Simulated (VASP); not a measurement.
Wanted: the native input for a VASP 6.6.1 run.

```yaml
Task: single point
Functional: PBE
Potentials_or_basis: VASP PAW PBE potentials, release 64 (Ca_sv, Cl)
Cutoff: 520 eV
k_mesh: 4 × 4 × 6
Occupations: gaussian, width 0.02 eV
Spin: no spin polarisation
Dipole_correction: no
Further_INCAR_settings: ALGO = Fast; EDIFF = 1e-07; NBANDS = 33
```

The structure of CaCl2 lies in POSCAR:

```
CaCl2
1.0
    6.4277214539      0.0000000000      0.0000000000
    0.0000000000      6.4826742628      0.0000000000
    0.0000000000      0.0000000000      4.1949502460
Ca Cl
2 4
Direct
    0.0000000000      0.0000000000      0.0000000000
    0.5000000000      0.5000000000      0.5000000000
    0.2976650441      0.3096641450      0.0000000000
    0.7023349559      0.6903358550      0.0000000000
    0.7976650441      0.1903358550      0.5000000000
    0.2023349559      0.8096641450      0.5000000000
```

One way to write it, as run:

INCAR

```
PREC = Accurate
ENCUT = 520
EDIFF = 1E-7
ISMEAR = 0
SIGMA = 0.02
LREAL = False
LASPH = True
NELM = 100
ALGO = Fast
ISIF = 2
LWAVE = False
LCHARG = True
GGA = PE
LELF = True
LVHAR = True
NBANDS = 33
```

KPOINTS

```
Automatic mesh
0
Gamma
  4 4 6
```

Potentials or basis: VASP PAW PBE potentials, release 64 (Ca_sv, Cl).

Run with:

```bash
$ cat potpaw_PBE.64/Ca_sv/POTCAR potpaw_PBE.64/Cl/POTCAR > POTCAR
$ mpirun -np 1 vasp_std > vasp.out
```

It gave:

```json
{"Pressure": "0.1 GPa", "Largest force": "0.005 eV/Å", "Band gap on the k mesh": "5.35 eV, direct"}
```

It took 7.3 min on 1 thread of Intel(R) Xeon(R) Platinum 8488C (Sapphire Rapids), on a shared host, peak memory 0.35 GiB.
